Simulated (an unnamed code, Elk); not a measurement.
**What spin–orbit coupling does to the bands of ZnO**

```
CELL_PARAMETERS angstrom
3.24940 0.00000 0.00000
-1.62470 2.81406 0.00000
0.00000 0.00000 5.20380
ATOMIC_POSITIONS crystal
Zn 0.33333 0.66667 0.00000
Zn 0.66667 0.33333 0.50000
O 0.33333 0.66667 0.38210
O 0.66667 0.33333 0.88210
```

Atom numbers follow the list: Zn1, Zn2, O3, O4.

The cell is a measured one (Crystallography Open Database entry 9004178); the temperature and pressure of the measurement aren't taken into account, and nothing was relaxed.

Methods: DFT, PBE, all-electron APW+lo, Dirac cores, scalar-relativistic bands (Elk 11.2.3 with local patches); DFT, PBE, all-electron APW+lo, Dirac cores, scalar-relativistic bands with second-variational spin-orbit coupling (Elk 11.2.3 with local patches).

The runs use a Γ-centred 10×10×6 k mesh, Fermi–Dirac smearing of 0.0136 eV, R·Kmax = 8 on the mean sphere radius, lmax = 10, no spin polarisation; the unnamed code's LAPW agrees with Elk's plain run of this crystal within 0.15 eV in the gap (where the two part, Elk's levels and gaps are left out).

Levels between -4 and 3 eV, each run counted from its own valence-band top. Scalar levels are listed once for both spins; with the coupling every spinor state is counted. Levels near the edges of the range can cross them.

Q: At Γ (0.000, 0.000, 0.000) the scalar-relativistic levels are -0.78 (×2), -0.09, 0.00 (×2), 0.82. What are they with spin–orbit coupling?

A: -3.99 (×2), -0.83 (×2), -0.77 (×2), -0.11 (×2), -0.03 (×2), 0.00 (×2), 0.80 (×2).

Q: Without the coupling the gap is 0.82 eV, direct at Γ. And with it?

A: 0.80 eV, direct at Γ.

Wall time of the runs with 4 atoms in the input: unnamed code, 92 s on one thread (processor not recorded). Some hosts were shared, and the unnamed code was a development build.
